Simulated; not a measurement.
**Ba2N: further runs on the relaxed cell**

The task here is to estimate one member of a computed series from the others.

Program: an electronic-structure code. Level of theory: DFT PBE+D3(BJ), scalar-relativistic, plane waves, PAW. These are calculated values, not measurements.

## The system as given

Symmetry: R-3m, No. 166, trigonal system. Conventional cell: a = 3.965 Å, b = 3.965 Å, c = 22.289 Å, α = 90.00°, β = 90.00°, γ = 120.00°. Ba (site symmetry 3m) has 3 N at 2.73 Å as nearest neighbours. N (site symmetry -3m) has 6 Ba at 2.73 Å as nearest neighbours.

Coordinates:

```
Ba N
1.0
     1.98260    1.14465    7.42980
    -1.98260    1.14465    7.42980
     0.00000   -2.28931    7.42980
Ba N
2 1
Direct
  0.26633 0.26633 0.26633
  0.73367 0.73367 0.73367
  0.00000 0.00000 0.00000
```

It is the result of an earlier relaxation at this level (volume 33.72 Å³/atom; gap on the mesh: none (metal)).

Set-up of the first run:

Contents of input.yaml:

```yaml
crystal:
  lattice:
    - [1.9625696445, 1.1330901125, 7.354744167]
    - [-1.9625696445, 1.1330901125, 7.354744167]
    - [0.0, -2.2661802251, 7.354744167]
  atoms:
    - { symbol: Ba, position: [0.2663280518, 0.2663280518, 0.2663280518] }
    - { symbol: Ba, position: [0.7336719482, 0.7336719482, 0.7336719482] }
    - { symbol: "N", position: [0.0, 0.0, 0.0] }
basis:
  ecutwfc: 420
kpoints:
  mp_grid: { grid: [12, 12, 12] }
hamiltonian:
  xc: pbe
  dispersion: d3bj
scf:
  occupations: { method: gaussian, width: 0.1 }
output:
  forces: true
  stress: true
  eigenvalues: true
relax:
  adjacent_minimum: "off"
  f_tol: 0.01
  max_steps: 30
  cell: { stress_tol: 0.1, fix: [volume] }
```

The run is started by

```bash
> dft run input.yaml --threads 1 --pin off --max-ram 2560MiB --backend cpu --events-out ev --progress --plain --runs-dir out
```

Among the steps run: The cell scaled to 0.97 of its volume; Point at V/V0 = 1.03; The cell scaled to 0.94 of its volume; The cell scaled to 1.06 of its volume; Volume × 0.91; Point at V/V0 = 1.10; Volume × 0.88.

One table of the session follows, with a row left open; its other results are not shown here.

It belongs to the step «Energy against volume». 

```
volume (Å³/atom)  energy above the lowest point (meV/atom)  pressure (GPa)
          29.675                                      34.8            3.06
          30.687                                      18.5            2.14
          31.699                                       7.7            1.32
          32.710                                         ?               ?
          33.722                                       0.0           -0.03
          34.734                                       2.0           -0.58
          35.745                                       7.2           -1.06
          37.094                                      18.3           -1.59
```

Estimate the missing values for volume (Å³/atom) = 32.710.

Worked estimate for «energy above the lowest point (meV/atom)». A straight line through the neighbours (31.699, 7.7) and (33.722, 0.0) gives 7.7 + (0.0 − 7.7) × (32.710 − 31.699) / (33.722 − 31.699) = 3.9; a parabola fitted to 4 rows on both sides gives 1.7.

The run gave: energy above the lowest point (meV/atom): 1.7; pressure (GPa): 0.60. In «energy above the lowest point (meV/atom)» the line misses by +2.2 and the parabola by 0.0.

Spin polarisation is off in the runs that give these values; a magnetic solution could lie lower.

Wall-clock times with 3 atoms in the input, where recorded: PBE+D3(BJ) fixed-volume relaxation (7 runs), 87 s to 2 min each; PBE+D3(BJ) cell relaxation, 2.2 min. They ran on one thread of Intel Xeon Platinum 8375C (Ice Lake). This isn't a like-for-like benchmark. The hosts were shared, so the times are rough. The program was a development build.
